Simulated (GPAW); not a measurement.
The system is SrC2.

```
Sr C
1.0
    -2.05715    2.05715    3.38300
     2.05715   -2.05715    3.38300
     2.05715    2.05715   -3.38300
Sr C
1 2
Direct
  0.00000 0.00000 0.00000
  0.58800 0.58800 0.00000
  0.41200 0.41200 0.00000
```

Base run:

- Program: GPAW 26.7.0
- Functional: PBE
- Potentials or basis: GPAW PAW data sets (gpaw-data 1.2.1)
- Cutoff: 800 eV
- Basis: pw
- k mesh: 9 × 9 × 9
- Occupations: fermi-dirac, width 0.05 eV
- Spin: no spin polarisation

Its results: band gap on the k mesh 1.98 eV, indirect (least direct gap 2.73 eV); pressure 7.2 GPa; largest force 6.652 eV/Å.

**Question.** The run is repeated on the same cell with these changes: functional from PBE to r2SCAN; k mesh from 9 × 9 × 9 to 7 × 7 × 7. What comes out?

**Answer.** Band gap on the k mesh 2.34 eV, indirect (least direct gap 3.11 eV); pressure 6.0 GPa; largest force 6.042 eV/Å.

Several settings changed at once, so the effect can't be laid on one alone.

Caveats: an odd mesh through Γ misses points on the zone boundary, where band edges often lie (some runs); forces of over 1 eV/Å show positions far from the minimum, so gaps and moduli don't describe the material at rest (some runs); the PAW data sets were made with another functional, which shifts forces and pressure a little (some runs).

Wall-clock times with 3 atoms in the input: PBE single point, 84 s; r2SCAN band structure, 4.5 min. They ran on one thread of Arm Neoverse V2. The times give a sense of scale, and aren't a controlled comparison. The hosts were shared with other jobs.
